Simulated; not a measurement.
The system is SnF4.

```
Sn F
1.0
    -2.02500    2.02500    3.96500
     2.02500   -2.02500    3.96500
     2.02500    2.02500   -3.96500
Sn F
1 4
Direct
  0.00000 0.00000 0.00000
  0.00000 0.50000 0.50000
  0.50000 0.00000 0.50000
  0.76300 0.76300 0.00000
  0.23700 0.23700 0.00000
```

```yaml
Program: an electronic-structure code
Task: relaxation of cell and atoms
Functional: PBE
Dispersion: D3(BJ)
Potentials_or_basis: built-in PAW
Cutoff: "420 eV (not typed: the program's choice for these potentials)"
k_mesh: 9 × 9 × 9
Occupations: fermi-dirac, width 0.05 eV
Spin: no spin polarisation
```

At the start: volume 13.01 Å³/atom.

How do energy, volume and symmetry change on relaxing?

It ends after 10 steps and the volume is 13.95 Å³/atom (+7.3 %); space group I4/mmm (No. 139, to 0.05 Å).

Step by step:
| step | energy change (eV) | largest force (eV/Å) | volume (Å³) |
| --- | --- | --- | --- |
| 1 | 0.0000 | 0.6554 | 65.04 |
| 2 | -0.0517 | 0.0883 | 68.41 |
| 3 | -0.0536 | 0.0011 | 68.43 |
| 4 | -0.0533 | 0.0005 | 68.47 |
| 5 | -0.0769 | 0.0043 | 68.47 |
| 6 | -0.0748 | 0.0041 | 69.25 |
| 7 | -0.0735 | 0.0010 | 69.55 |
| 8 | -0.0791 | 0.0004 | 69.55 |
| 9 | -0.0781 | 0.0038 | 69.77 |
| 10 | -0.0792 | 0.0042 | 69.77 |

Final structure:
```
CELL_PARAMETERS angstrom
-2.06928 2.06928 4.07352
2.06928 -2.06928 4.07352
2.06928 2.06928 -4.07352
ATOMIC_POSITIONS crystal
Sn 0.00000 0.00000 0.00000
F 0.00000 0.50000 0.50000
F 0.50000 0.00000 0.50000
F 0.76656 0.76656 0.00000
F 0.23344 0.23344 0.00000
```

Caveat: the plane-wave basis is chosen anew once the cell has moved, so the energies of steps on either side of that aren't comparable; the pressure holds a Pulay correction of +0.8 GPa for the finite cutoff.

The PBE+D3(BJ) cell relaxation behind this (5 atoms in its input) needed 36 s of wall time on 2 threads of Arm Neoverse V2, with a peak memory of 0.42 GiB. Launch command: `dft run input.yaml --threads 2 --pin off --max-ram 5632MiB --backend cpu --events-out ev --progress --plain --runs-dir out`. The host was shared with other jobs. The program was a development build.
